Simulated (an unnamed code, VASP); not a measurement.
# One calculation of TiH, two programs

INCAR

```
SYSTEM = TiH
  PREC = Accurate
  ENCUT = 520
  EDIFF = 1E-6
  ISMEAR = 0
  SIGMA = 0.15
  LREAL = .FALSE.
  LASPH = .TRUE.
  NELM = 100
  ALGO = Fast
  ISIF = 2
  LWAVE = .FALSE.
  LCHARG = .FALSE.
  GGA = CA
  NBANDS = 14
```

Contents of KPOINTS:

```
Automatic mesh
0
G
  18 18 18
  0 0 0
```

Contents of POSCAR:

```
TiH
1.0
    0.0000000000      2.0516219871      2.0516219871
    2.0516219871      0.0000000000      2.0516219871
    2.0516219871      2.0516219871      0.0000000000
Ti H
1 1
Direct
   -0.0005727448      0.0005727448      0.0013364046
    0.5271979928      0.4728020072      0.4365380168
```

Input for the unnamed code:

```yaml
crystal:
  lattice:
    - [0.0, 2.0516219871, 2.0516219871]
    - [2.0516219871, 0.0, 2.0516219871]
    - [2.0516219871, 2.0516219871, 0.0]
  atoms:
    - { symbol: Ti, position: [-0.0005727448, 0.0005727448, 0.0013364046] }
    - { symbol: H, position: [0.5271979928, 0.4728020072, 0.4365380168] }
basis:
  ecutwfc: 520.0
kpoints:
  mp_grid: { grid: [18, 18, 18] }
hamiltonian:
  xc: lda
scf:
  occupations: { method: gaussian, width: 0.15 }
output:
  forces: true
  stress: true
  eigenvalues: true
```

Change from the starting cell: mode 4 frozen in at -0.186 Å and mode 5 at -0.074 Å (largest displacements).

Alike in both runs: task single point; functional LDA; k mesh 18 × 18 × 18; occupations gaussian, width 0.15 eV; no spin polarisation.

|  | VASP | unnamed code |
| --- | --- | --- |
| version | VASP 6.6.1 | unnamed code |
| potentials or method | VASP PAW LDA potentials, release 64 (Ti_sv, H) | scalar-relativistic, plane waves, PAW |
| plane-wave cutoff (eV) | 520 | 520 |
| valence electrons in the cell | 13 | 13 |

```tsv
	VASP	unnamed code	unnamed code less VASP
gap on the k mesh at the Fermi level (eV)	none	none	-
pressure (GPa)	1.8	1.8	0.00
largest component of the traceless stress (GPa)	5.86	5.86	-0.003
rms of the force components (eV/Å)	0.444	0.441	-0.0029
```

Atom by atom the forces differ by 0.003 eV/Å (rms over components). A gap of «none» marks a metal or a gap that the smearing closes.

Time and hardware:

- unnamed code: 15 s of wall time on 1 thread of an AMD EPYC 9R45 (Zen 5), started by `dft run input.yaml --threads 1 --pin off --max-ram 2048MiB --backend cpu --events-out ev --progress --plain --runs-dir out`.

Each run was timed once on a host shared with other jobs, which can slow it. A run may also have computed things that aren't shown. The unnamed code was a development build.
